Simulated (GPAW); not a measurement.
CrB2, 3 atoms in the cell. It takes space group P6/mmm (No. 191, hexagonal). The conventional cell has a = 2.970 Å, b = 2.970 Å, c = 3.070 Å, α = 90.00°, β = 90.00°, γ = 120.00°. Cr (site symmetry 6/mmm) has 12 B at 2.30 Å as nearest neighbours. B (site symmetry -6m2) is surrounded by 3 B at 1.71 Å. 

```yaml
Program: GPAW 26.7.0
Task: equation of state
Functional: r2SCAN
Potentials_or_basis: GPAW PAW data sets (gpaw-data 1.2.1)
Cutoff: 800 eV
Basis: pw
k_mesh: 8 × 8 × 7
Occupations: fermi-dirac, width 0.05 eV
Spin: collinear spin, ferromagnetic start
Starting_moments: "[3.0, 0.0, 0.0] μB"
Ranks: 4
Maxiter: 150
Eos_scales: "[0.94, 0.96, 0.98, 1.0, 1.02, 1.04, 1.06]"
```

Potentials or basis: GPAW PAW data sets (gpaw-data 1.2.1), pw.

Launch:

```console
$ OMP_NUM_THREADS=1 mpirun -n 4 gpaw python run.py
```

Hardware: 4 MPI ranks on Arm Neoverse V2, with other jobs on the host.

Task: How long does it take, and how much memory?

Result: It took 2.5 min on 4 MPI ranks on Arm Neoverse V2 (shared host), peak memory 0.53 GiB a rank. Counts: scf iterations 94, plane waves 1172, bands 16, k points 40.
